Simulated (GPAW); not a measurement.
Fe:

```xyz
1
Lattice="-1.4430 1.4430 1.4430 1.4430 -1.4430 1.4430 1.4430 1.4430 -1.4430" Properties=species:S:1:pos:R:3 pbc="T T T"
Fe    0.0000    0.0000    0.0000
```

Program: GPAW 26.7.0. Alike in all runs: task band structure; potentials or basis PAW data sets generated in the run's folder for this functional, pw; spin collinear, ferromagnetic start; cell as given; k mesh 13 × 13 × 13; cutoff (eV) 600; smearing fermi-dirac 0.05 eV.

Q: Order these runs on this cell by their pressure, lowest first.
A. level PBEsol+U; U Fe d U = 1 eV
B. level PBEsol+U; U Fe d U = 8 eV
C. level PBEsol+U; U Fe d U = 3 eV
D. level PBEsol+U; U Fe d U = 4 eV
E. level PBEsol

A: E (-16.0 GPa), A (-5.7 GPa), C (6.4 GPa), D (9.2 GPa), B (33.0 GPa).

Caveats: the U is typed as a test and isn't derived for this compound (some runs); the pressure on the cell as given is tens of GPa (some runs).

Wall times: PBEsol+U band structure (4 runs), 29 to 31 s each; PBEsol band structure, 31 s. They ran on one thread of Arm Neoverse V1. The times give a sense of scale, and aren't a controlled comparison. The hosts were shared, so the times are rough.
